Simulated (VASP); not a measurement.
BaC2:

```xyz
6
Lattice="3.8305 -2.3886 0.0000 3.8305 2.3886 0.0000 -2.8809 0.0000 7.8274" Properties=species:S:1:pos:R:3 pbc="T T T"
Ba    1.6698   -1.4820    5.8705
Ba    3.1102    1.4820    1.9568
C     2.9422    0.7340    7.4010
C     0.3973    0.7340    4.3401
C     4.3827   -0.7340    3.4873
C     1.8378   -0.7340    0.4264
```

The cell comes from a database or a generator and needn't be the stable form of this composition.

| Item | Value |
| --- | --- |
| Program | VASP 6.6.1 |
| Task | relaxation of cell and atoms |
| Functional | PBEsol |
| Potentials or basis | VASP PAW PBE potentials, release 64 (Ba_sv, C) |
| Cutoff | 600 eV |
| k mesh | 8 × 8 × 4 |
| Occupations | gaussian, width 0.02 eV |
| Spin | no spin polarisation |

At the start: pressure -1.8 GPa; volume 23.87 Å³/atom.

Question: How do energy, volume and symmetry change on relaxing?

Answer: Over 23 steps the energy falls by 6.4 meV/atom and the volume is 22.82 Å³/atom (-4.4 %); space group C2/c (No. 15, to 0.05 Å).

The path:
| step | energy change (eV) | largest force (eV/Å) | pressure (GPa) | volume (Å³) |
| --- | --- | --- | --- | --- |
| 1 | 0.0000 | 0.0521 | -1.78 | 143.23 |
| 2 | -0.0280 | 0.8214 | 0.44 | 137.80 |
| 3 | -0.0284 | 0.7460 | 0.21 | 138.31 |
| 4 | -0.0370 | 0.1173 | 0.02 | 136.59 |
| 5 | -0.0373 | 0.0479 | 0.04 | 136.86 |
| 6 | -0.0373 | 0.0482 | 0.04 | 136.83 |
| 7 | -0.0374 | 0.0464 | 0.03 | 136.85 |
| 8 | -0.0375 | 0.0409 | 0.00 | 136.91 |
| 9 | -0.0377 | 0.0354 | -0.06 | 137.03 |
| 10 | -0.0377 | 0.0757 | -0.19 | 137.26 |
| 11 | -0.0378 | 0.0547 | -0.12 | 137.14 |
| 12 | -0.0379 | 0.0289 | -0.10 | 137.14 |
| 13 | -0.0379 | 0.0254 | -0.06 | 137.14 |
| 14 | -0.0379 | 0.0243 | -0.06 | 137.12 |
| 15 | -0.0380 | 0.0215 | -0.04 | 137.08 |
| 16 | -0.0381 | 0.0157 | -0.02 | 136.99 |
| 17 | -0.0382 | 0.0060 | 0.02 | 136.82 |
| 18 | -0.0382 | 0.0055 | 0.03 | 136.79 |
| 19 | -0.0382 | 0.0085 | 0.01 | 136.82 |
| 20 | -0.0382 | 0.0227 | -0.02 | 136.88 |
| 21 | -0.0382 | 0.0146 | -0.02 | 136.89 |
| 22 | -0.0382 | 0.0056 | 0.00 | 136.90 |
| 23 | -0.0382 | 0.0046 | -0.01 | 136.90 |

Final structure:
```
Ba C
1.0
     3.77565   -2.35420   -0.00319
     3.77565    2.35420   -0.00319
    -2.84621    0.00000    7.70324
Ba C
2 4
Direct
  0.81348 0.18652 0.75000
  0.18652 0.81348 0.25000
  0.58834 0.89224 0.94510
  0.10776 0.41166 0.55490
  0.89224 0.58834 0.44510
  0.41166 0.10776 0.05490
```

Caveat: the PAW data sets were made with another functional, which shifts forces and pressure a little.

Cost: the PBEsol cell relaxation behind this (6 atoms in its input) took 44 min of wall time on one MPI rank of Intel Xeon Platinum 8259CL (Skylake/Cascade Lake). The command was `mpirun -np 1 vasp_std > vasp.out`. The host was shared with other jobs, which can slow a run.
